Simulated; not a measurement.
LuNiC2:

```
Lu Ni C
1.0
     3.44770    0.00000    0.00000
     0.00000    2.22836    2.95700
     0.00000   -2.22836    2.95700
Lu Ni C
1 1 2
Direct
  0.00000 0.99823 0.99823
  0.50000 0.38891 0.38891
  0.50000 0.54479 0.85307
  0.50000 0.85307 0.54479
```

The cell is a database's computed one.

Base run:

| Item | Value |
| --- | --- |
| Program | unnamed code |
| Functional | PBEsol |
| Potentials or basis | built-in PAW |
| Cutoff | 420 eV (not typed: the program's choice for these potentials) |
| k mesh | 7 × 6 × 6 |
| Occupations | fermi-dirac, width 0.05 eV |
| Spin | collinear spin, ferromagnetic start |
| Starting moments | [0.0, 1.5, 0.0, 0.0] μB |
| Fixed moment | 1.5 μB |

Its results: pressure 0.5 GPa; site moments Lu +0.17; Ni +0.59; C +0.07 μB; largest force 0.715 eV/Å.

Question: The run is repeated on the same cell with these changes: fixed moment from 1.5 μB to 1 μB; moments at the start from [0.0, 1.5, 0.0, 0.0] to [0.0, 1.0, 0.0, 0.0]. What comes out?

Answer: Pressure -1.0 GPa; site moments Lu +0.12; Ni +0.37; C +0.04 μB; largest force 0.418 eV/Å.

Caveats: the total moment is fixed, so each spin has its own Fermi level; the PAW data sets come from PBE, with cores solved anew for the run's functional, which leaves a small shift of forces and pressure; the thresholds are loose for stress.

Run times: of two timed runs behind this (PBEsol single point; inputs of 4 atoms), the shorter took 4.5 s of wall time and the longer 5 s, on 2 threads of AMD EPYC 9R45 (Zen 5). Launch command: `dft run input.yaml --threads 2 --pin off --max-ram 5632MiB --backend cpu --events-out ev --progress --plain --runs-dir out`. The hosts were shared, and the program was a development build.
